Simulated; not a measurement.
# AsF3: gradients and densities at the nuclei

Aim: the electric field gradients, contact densities and, where there is spin, contact fields at the nuclei of AsF3, and how far they depend on positions and on the level of theory. The cell is a computed entry of the Materials Project. Planned: a single point, then r2SCAN.

Computed with an electronic-structure code (DFT, PBE, plane-wave PAW, default files, scalar-relativistic, as far as a step names no other, unless a step's input says otherwise).

## Step 1: The structure to begin with

It takes space group Pna2_1 (No. 33, orthorhombic). The conventional cell has a = 6.763 Å, b = 5.068 Å, c = 7.151 Å, α = 90.00°, β = 90.00°, γ = 90.00°. As (site symmetry 1) has 3 F at 1.75 to 1.76 Å as nearest neighbours. F (site symmetry 1) has 1 As at 1.76 Å as nearest neighbours. Around F (site symmetry 1) lie 1 As at 1.75 Å.

As a file:

```cif
data_structure
_symmetry_space_group_name_H-M 'Pna2_1'
_symmetry_Int_Tables_number 33
_cell_length_a 6.7629
_cell_length_b 5.0685
_cell_length_c 7.1507
_cell_angle_alpha 90.000
_cell_angle_beta 90.000
_cell_angle_gamma 90.000
_cell_volume 245.11
loop_
_atom_site_label
_atom_site_type_symbol
_atom_site_symmetry_multiplicity
_atom_site_Wyckoff_symbol
_atom_site_fract_x
_atom_site_fract_y
_atom_site_fract_z
_atom_site_occupancy
As1 As 4 a 0.20920 0.46030 0.75587 1
F1 F 4 a 0.31949 0.18732 0.64480 1
F2 F 4 a 0.06066 0.09849 0.31114 1
F3 F 4 a 0.30966 0.13145 0.04299 1
```

## Step 2: First run, atoms as given

Input file input.yaml:

```yaml
crystal:
  lattice:
    - [6.76293413, 0.0, 0.0]
    - [0.0, 5.06847827, 0.0]
    - [0.0, 0.0, 7.15071229]
  atoms:
    - { symbol: As, position: [0.2091962, 0.46029721, 0.7558717] }
    - { symbol: As, position: [0.7908038, 0.53970279, 0.2558717] }
    - { symbol: As, position: [0.7091962, 0.03970279, 0.7558717] }
    - { symbol: As, position: [0.2908038, 0.96029721, 0.2558717] }
    - { symbol: F, position: [0.31949315, 0.18731848, 0.64480478] }
    - { symbol: F, position: [0.68050685, 0.81268152, 0.14480478] }
    - { symbol: F, position: [0.81949315, 0.31268152, 0.64480478] }
    - { symbol: F, position: [0.18050685, 0.68731848, 0.14480478] }
    - { symbol: F, position: [0.06065915, 0.09848772, 0.31113505] }
    - { symbol: F, position: [0.93934085, 0.90151228, 0.81113505] }
    - { symbol: F, position: [0.56065915, 0.40151228, 0.31113505] }
    - { symbol: F, position: [0.43934085, 0.59848772, 0.81113505] }
    - { symbol: F, position: [0.30965621, 0.13145397, 0.04299047] }
    - { symbol: F, position: [0.69034379, 0.86854603, 0.54299047] }
    - { symbol: F, position: [0.80965621, 0.36854603, 0.04299047] }
    - { symbol: F, position: [0.19034379, 0.63145397, 0.54299047] }
kpoints:
  mp_grid: { grid: [4, 5, 4] }
scf:
  occupations: { method: fermi_dirac, width: 0.02 }
hamiltonian:
  xc: pbe
  pseudopotentials: { kind: paw }
output:
  forces: true
  stress: true
  populations: true
  efg: { quadrupole_moments_barn: { As: 0.311 }, contact_densities: true }
```

The run is started by

```
$ dft run input.yaml --threads 1 --pin off --max-ram 2560MiB --backend cpu --events-out ev --progress --plain --runs-dir out
```

What it wrote:

```text
Warning: RAYON_NUM_THREADS=1 ignored (pool sized by the plan → 1); use --threads N
Engine: dft, aarch64-unknown-linux-gnu
Pseudopotentials: kind: paw
Pseudopotential: As, paw, valence charge 15, recommended cutoff 420 eV (normal), As.paw
Pseudopotential: F, paw, valence charge 7, recommended cutoff 420 eV (normal), F.paw
Functional definition: PBE
  parameter kappa = 0.804
  parameter beta = 0.06672455060314922
  exchange = pbe_x(kappa = kappa, mu = beta*pi^2/3)
  correlation = pbe_c(beta = beta)
Crystal: 16 atoms, lattice volume = 245.111 Å³
Basis set: ecut = 420 eV, 4809 PW (Γ), exchange–correlation on 96×72×96 points (8 copies of the dense FFT grid, shifted against one another)
Bands: 88, of which v1, the nominal top of the filled ones, is band 72 counted from 1 (71 counted from 0)
Symmetry: 4 space group operations
Space group: Pna21 (ITA 33), of the structure as read, at distance tolerance 6.3e-5 Å
k-points: 27 of 80 (time reversal used)
Non-local potential: As, projectors of the file, l = 0: 2, l = 1: 2, l = 2: 3, l = 3: 1
Non-local potential: F, projectors of the file, l = 0: 2, l = 1: 2, l = 2: 1
PAW form: soft (Blöchl's): semilocal exchange-correlation on the pseudo side does not see the compensation charge
PAW one-centre angular grid: As, 590 points (default); XC on 64 Gauss nodes
PAW one-centre angular grid: F, 110 points (default); XC on 64 Gauss nodes
Initial density: superposition of atomic densities (neutral atoms: chi_scale 0, normalization atom), corrected by the library's trained network
Initial wavefunctions: pseudopotential atomic-orbital guess
Functional: x = pbe(κ = 0.804, μ = 0.2195149727645171), c = pbe(β = 0.06672455060314922)
SCF iter   1: F=—  HF=-29125.731166 eV  |F-HF|=—  |Δ(HF+E_count)|=         —  Δρ=1.77e-3  dr2=3.44e-3  ethr=1.77e-3  ⟨swp⟩=5.9  Hψ=9279  notcnv=0  defer=25
preconditioner: auto → Resta (q_TF=auto, 2.497 Å⁻¹)  ε∞=3.3  [insulator: Δε(μ)=5.295 eV  Ē_g=15.946 eV  σ=0.020 eV  W_gap=1.00  n_scr=64 (ndim 8)  ℏωp=24.2 eV  f_vac=0.201  D(μ)=0.00/eV (n_scr^D=0)  ε∞_Penn≈3.3]
SCF iter   2: F=—  HF=-29125.732413 eV  |F-HF|=—  |Δ(HF+E_count)|=   1.25e-3  Δρ=8.72e-4  dr2=8.76e-4  ethr=2.39e-6  ⟨swp⟩=2.0  Hψ=3822  notcnv=0  defer=236
SCF iter   3: F=—  HF=-29125.733574 eV  |F-HF|=—  |Δ(HF+E_count)|=   1.16e-3  Δρ=3.48e-4  dr2=1.76e-4  ethr=6.08e-7  ⟨swp⟩=2.0  Hψ=3220  notcnv=0  defer=236
SCF iter   4: F=—  HF=-29125.733673 eV  |F-HF|=—  |Δ(HF+E_count)|=   9.89e-5  Δρ=6.91e-5  dr2=1.13e-5  ethr=1.22e-7  ⟨swp⟩=2.2  Hψ=3662  notcnv=0  defer=236
SCF iter   5: F=—  HF=-29125.734729 eV  |F-HF|=—  |Δ(HF+E_count)|=   1.06e-3  Δρ=3.20e-5  dr2=1.82e-6  ethr=7.81e-9  ⟨swp⟩=2.0  Hψ=3230  notcnv=0  defer=236
SCF iter   6: F=—  HF=-29125.734730 eV  |F-HF|=—  |Δ(HF+E_count)|=   8.26e-7  Δρ=1.53e-5  dr2=3.60e-7  ethr=1.27e-9  ⟨swp⟩=2.0  Hψ=3312  notcnv=0  defer=236
SCF iter   7: F=—  HF=-29125.734730 eV  |F-HF|=—  |Δ(HF+E_count)|=   5.09e-8  Δρ=8.51e-6  dr2=1.15e-7  ethr=6.94e-11  ⟨swp⟩=9.5  Hψ=10228  notcnv=0
SCF iter   8: F=-29125.734730 eV  HF=-29125.734730 eV  |F-HF|=3.59e-9  |Δ(HF+E_count)|=   1.49e-8  Δρ=3.37e-6  dr2=1.88e-8  ethr=6.94e-11  ⟨swp⟩=3.3  Hψ=6381  notcnv=0
SCF 1 converged in 8 iterations: F = -29125.734730 eV  dr2 = 1.88e-8
SCF converged after 8 iterations
Free energy (F): -29125.734730 eV
Harris-Foulkes:  -29125.734730 eV  (|F-HF|=3.59e-9)
Internal energy: -29125.734730 eV  (E = F + TS)
E sigma→0 (E₀):  -29125.734730 eV
Fermi energy:    4.482751 eV
--- Per-component energies (eV) ---
  E_band       = -1946.431237
  E_kinetic    = 2876.730449
  E_local      = -16506.581636  (includes V_loc(G=0)·N_el)
  E_nonlocal   = -1794.188694
  E_hartree    = 7439.117913
  E_xc         = -1266.394474
  E_vxc        = -1533.062939  (∫ρ·V_xc dr)
  E_paw        = -9748.633022  (= ΣΔE_a)
  E_vpaw       = 132.413638  (= ΣTr[D̂ρ^β])
  E_aug_tail   = 0.024884  (compensation charges beyond the density's cutoff)
  E_ewald      = -10125.810150
  E_smearing   = -0.000000  (= −TS)
  E_closure    = 0.000000  (closes the sum)
  Σ components = -29125.734730   (vs F -29125.734730, Δ=0.00e0)
--- Forces (eV/Å), atoms counted from 1 ---
  atom   1  As    -0.41477330    -0.01751547     0.36457395
  atom   2  As     0.41477330     0.01751547     0.36457395
  atom   3  As    -0.41477330     0.01751547     0.36457395
  atom   4  As     0.41477330    -0.01751547     0.36457395
  atom   5  F      0.14943875    -0.38222994    -0.16247110
  atom   6  F     -0.14943875     0.38222994    -0.16247110
  atom   7  F      0.14943875     0.38222994    -0.16247110
  atom   8  F     -0.14943875    -0.38222994    -0.16247110
  atom   9  F     -0.35795124     0.17989816     0.15250853
  atom  10  F      0.35795124    -0.17989816     0.15250853
  atom  11  F     -0.35795124    -0.17989816     0.15250853
  atom  12  F      0.35795124     0.17989816     0.15250853
  atom  13  F      0.08654238     0.22269180    -0.35460254
  atom  14  F     -0.08654238    -0.22269180    -0.35460254
  atom  15  F      0.08654238    -0.22269180    -0.35460254
  atom  16  F     -0.08654238     0.22269180    -0.35460254
  max |Σ_I F_I| component: 3.54e-5 eV/Å
--- Stress (GPa, compression-positive) ---
        4.030240       0.000000       0.000000
        0.000000       4.571747       0.000000
        0.000000       0.000000       4.345660
  P = ⅓ Tr σ = 4.3159 GPa (43.159 kbar)
--- PAW observables at the nuclei: V_zz in 10²¹ V/m², potentials from the cell's mean, atoms counted from 1 ---
  atom   1  As V_zz =   -25.152715   η = 0.0486   by run symmetry: allowed   C_q = -189.1471 MHz
            electrostatic potential = -4507.420638 V   contact ρ = 235543.707326 e/Å³
  atom   2  As V_zz =   -25.152715   η = 0.0486   by run symmetry: allowed   C_q = -189.1471 MHz
            electrostatic potential = -4507.420638 V   contact ρ = 235543.707326 e/Å³
  atom   3  As V_zz =   -25.152715   η = 0.0486   by run symmetry: allowed   C_q = -189.1471 MHz
            electrostatic potential = -4507.420638 V   contact ρ = 235543.707326 e/Å³
  atom   4  As V_zz =   -25.152715   η = 0.0486   by run symmetry: allowed   C_q = -189.1471 MHz
            electrostatic potential = -4507.420638 V   contact ρ = 235543.707326 e/Å³
  atom   5  F  V_zz =   +15.177712   η = 0.1533   by run symmetry: allowed
            electrostatic potential = -734.185005 V   contact ρ = 3129.447772 e/Å³
  atom   6  F  V_zz =   +15.177712   η = 0.1533   by run symmetry: allowed
            electrostatic potential = -734.185005 V   contact ρ = 3129.447772 e/Å³
  atom   7  F  V_zz =   +15.177712   η = 0.1533   by run symmetry: allowed
            electrostatic potential = -734.185005 V   contact ρ = 3129.447772 e/Å³
  atom   8  F  V_zz =   +15.177712   η = 0.1533   by run symmetry: allowed
            electrostatic potential = -734.185005 V   contact ρ = 3129.447772 e/Å³
  atom   9  F  V_zz =   +15.558069   η = 0.1447   by run symmetry: allowed
            electrostatic potential = -734.239484 V   contact ρ = 3129.454277 e/Å³
  atom  10  F  V_zz =   +15.558069   η = 0.1447   by run symmetry: allowed
            electrostatic potential = -734.239484 V   contact ρ = 3129.454277 e/Å³
  atom  11  F  V_zz =   +15.558069   η = 0.1447   by run symmetry: allowed
            electrostatic potential = -734.239484 V   contact ρ = 3129.454277 e/Å³
  atom  12  F  V_zz =   +15.558069   η = 0.1447   by run symmetry: allowed
            electrostatic potential = -734.239484 V   contact ρ = 3129.454277 e/Å³
  atom  13  F  V_zz =   +15.917155   η = 0.1024   by run symmetry: allowed
            electrostatic potential = -734.232267 V   contact ρ = 3129.316846 e/Å³
  atom  14  F  V_zz =   +15.917155   η = 0.1024   by run symmetry: allowed
            electrostatic potential = -734.232267 V   contact ρ = 3129.316846 e/Å³
  atom  15  F  V_zz =   +15.917155   η = 0.1024   by run symmetry: allowed
            electrostatic potential = -734.232267 V   contact ρ = 3129.316846 e/Å³
  atom  16  F  V_zz =   +15.917155   η = 0.1024   by run symmetry: allowed
            electrostatic potential = -734.232267 V   contact ρ = 3129.316846 e/Å³
--- Band table (eV; the first three rows and the last of 27) ---
  k-point 0: bands = ["-33.1656", "-33.1655", "-33.1649", "-33.1643", "-33.1638", "-33.1630", "-33.1623", "-33.1620", "-33.0425", "-33.0422", "-33.0420", "-33.0416", "-33.0413", "-33.0410", "-33.0408", "-33.0405", "-32.9640", "-32.9639", "-32.9638", "-32.9638", "-21.1426", "-20.9555", "-20.9369", "-20.8270", "-19.9645", "-19.9327", "-19.9068", "-19.8834", "-19.8720", "-19.8348", "-19.8210", "-19.7784", "-7.7150", "-7.2453", "-7.0811", "-6.5153", "-3.6036", "-3.4198", "-3.2116", "-3.1950", "-2.9606", "-2.8038", "-2.6616", "-2.3962", "-2.3723", "-2.1630", "-1.9843", "-1.8766", "-1.4128", "-1.2796", "-1.2765", "-1.2743", "-1.0858", "-1.0142", "-0.9228", "-0.8998", "-0.5170", "-0.4622", "-0.4184", "-0.4069", "-0.3623", "-0.2491", "-0.2155", "-0.1759", "-0.1162", "-0.0591", "-0.0158", "0.0668", "0.2006", "1.1070", "1.3563", "1.8526", "7.1609", "7.3345", "7.6542", "7.9051", "8.2731", "8.4943", "8.7122", "9.3734", "9.4219", "9.9338", "10.2236", "10.5885", "11.6316", "13.4292", "13.8037", "13.8824"]
  k-point 1: bands = ["-33.1654", "-33.1654", "-33.1649", "-33.1645", "-33.1637", "-33.1632", "-33.1622", "-33.1621", "-33.0424", "-33.0422", "-33.0420", "-33.0417", "-33.0413", "-33.0410", "-33.0408", "-33.0405", "-32.9640", "-32.9639", "-32.9638", "-32.9638", "-21.1158", "-20.9712", "-20.9383", "-20.8477", "-19.9483", "-19.9231", "-19.8830", "-19.8790", "-19.8752", "-19.8531", "-19.8311", "-19.7899", "-7.6308", "-7.1839", "-7.1552", "-6.6442", "-3.4822", "-3.3984", "-3.2152", "-3.0867", "-3.0213", "-2.7632", "-2.6655", "-2.5419", "-2.3620", "-2.2350", "-2.0359", "-1.9577", "-1.3473", "-1.2651", "-1.2478", "-1.2221", "-1.0600", "-1.0177", "-0.9587", "-0.9403", "-0.4772", "-0.4206", "-0.4029", "-0.3810", "-0.3437", "-0.2649", "-0.2192", "-0.1471", "-0.1244", "-0.0979", "-0.0575", "0.0239", "0.3719", "1.1838", "1.2217", "1.7524", "7.2340", "7.3782", "7.7947", "7.9330", "8.0710", "8.6019", "8.6867", "9.0984", "9.5445", "9.9576", "10.2659", "10.4980", "11.9594", "13.4150", "13.5345", "13.8629"]
  k-point 2: bands = ["-33.1651", "-33.1651", "-33.1649", "-33.1649", "-33.1635", "-33.1635", "-33.1622", "-33.1622", "-33.0423", "-33.0423", "-33.0418", "-33.0418", "-33.0411", "-33.0411", "-33.0407", "-33.0407", "-32.9640", "-32.9640", "-32.9638", "-32.9638", "-21.0472", "-21.0472", "-20.8947", "-20.8947", "-19.9131", "-19.9131", "-19.8913", "-19.8913", "-19.8541", "-19.8541", "-19.8275", "-19.8275", "-7.4165", "-7.4165", "-6.9182", "-6.9182", "-3.2966", "-3.2966", "-3.2241", "-3.2241", "-2.8378", "-2.8378", "-2.6941", "-2.6941", "-2.3163", "-2.3163", "-2.0576", "-2.0576", "-1.2476", "-1.2476", "-1.2422", "-1.2422", "-1.0176", "-1.0176", "-0.9813", "-0.9813", "-0.4098", "-0.4098", "-0.3539", "-0.3539", "-0.2984", "-0.2984", "-0.2142", "-0.2142", "-0.0944", "-0.0944", "-0.0769", "-0.0769", "0.7753", "0.7753", "1.4932", "1.4932", "7.5068", "7.5068", "7.6477", "7.6477", "8.5094", "8.5094", "8.6824", "8.6824", "9.8259", "9.8259", "10.3707", "10.3707", "12.6521", "12.6521", "13.7471", "13.7471"]
  k-point 26: bands = ["-33.1654", "-33.1654", "-33.1646", "-33.1646", "-33.1631", "-33.1631", "-33.1626", "-33.1626", "-33.0423", "-33.0423", "-33.0421", "-33.0421", "-33.0408", "-33.0408", "-33.0407", "-33.0407", "-32.9639", "-32.9639", "-32.9638", "-32.9638", "-20.9574", "-20.9574", "-20.9161", "-20.9161", "-19.9828", "-19.9828", "-19.9532", "-19.9532", "-19.8315", "-19.8315", "-19.8045", "-19.8045", "-7.2434", "-7.2434", "-7.0036", "-7.0036", "-3.6309", "-3.6309", "-3.1903", "-3.1903", "-2.9371", "-2.9371", "-2.5918", "-2.5918", "-2.0146", "-2.0146", "-1.9218", "-1.9218", "-1.5495", "-1.5495", "-1.1975", "-1.1975", "-0.9959", "-0.9959", "-0.9468", "-0.9468", "-0.4789", "-0.4789", "-0.4231", "-0.4231", "-0.2230", "-0.2230", "-0.1678", "-0.1678", "-0.1466", "-0.1466", "-0.0643", "-0.0643", "1.0941", "1.0941", "1.2766", "1.2766", "7.1523", "7.1523", "7.4518", "7.4518", "8.3133", "8.3133", "9.2945", "9.2945", "9.9451", "9.9451", "10.3162", "10.3162", "13.5913", "13.5913", "13.8007", "13.8007"]
--- Löwdin populations: 16 sites ---
  site symbol       q [e]
     0     As     13.4942
     1     As     13.4942
     2     As     13.4942
     3     As     13.4942
     4      F      7.4429
     5      F      7.4429
     6      F      7.4429
     7      F      7.4429
     8      F      7.4427
     9      F      7.4427
    10      F      7.4427
    11      F      7.4427
    12      F      7.4443
    13      F      7.4443
    14      F      7.4443
    15      F      7.4443
  spilling = 0.004886 (of n_electrons = 144.000000)
```

It took 60 s on 1 thread of Arm Neoverse V2, shared host; peak memory 0.67 GiB.

State: gap on the mesh 5.30 eV, largest force 0.553 eV/Å, pressure 4.3 GPa.

The printed gradients, by site:

```tsv
site	atoms	first shell	V_zz (10²¹ V/m²)	η	C_Q (MHz)
As	1, 2, 3, 4	3 F at 1.75–1.76 Å	-25.2	0.05	-189 (⁷⁵As)
F5	5, 6, 7, 8	1 As at 1.76 Å	15.18	0.15	–
F9	9, 10, 11, 12	1 As at 1.75 Å	15.56	0.14	–
F13	13, 14, 15, 16	1 As at 1.76 Å	15.92	0.10	–
```

C_Q = eQV_zz/h, which is 24.18 MHz for Q = 1 b and V_zz = 10²¹ V/m²; η = (V_xx − V_yy)/V_zz. Quadrupole moments are those of Pyykkö's year-2017 table. A dash under C_Q marks elements without a common quadrupolar isotope.

Direction of the V_zz axis (Cartesian unit vector):

```tsv
site	atom	x	y	z
As	1	0.76	0.08	-0.64
F5	5	-0.46	0.76	0.46
F9	9	0.89	-0.40	-0.21
F13	13	-0.04	-0.49	0.87
```

(Continued in part 2 of 2.)
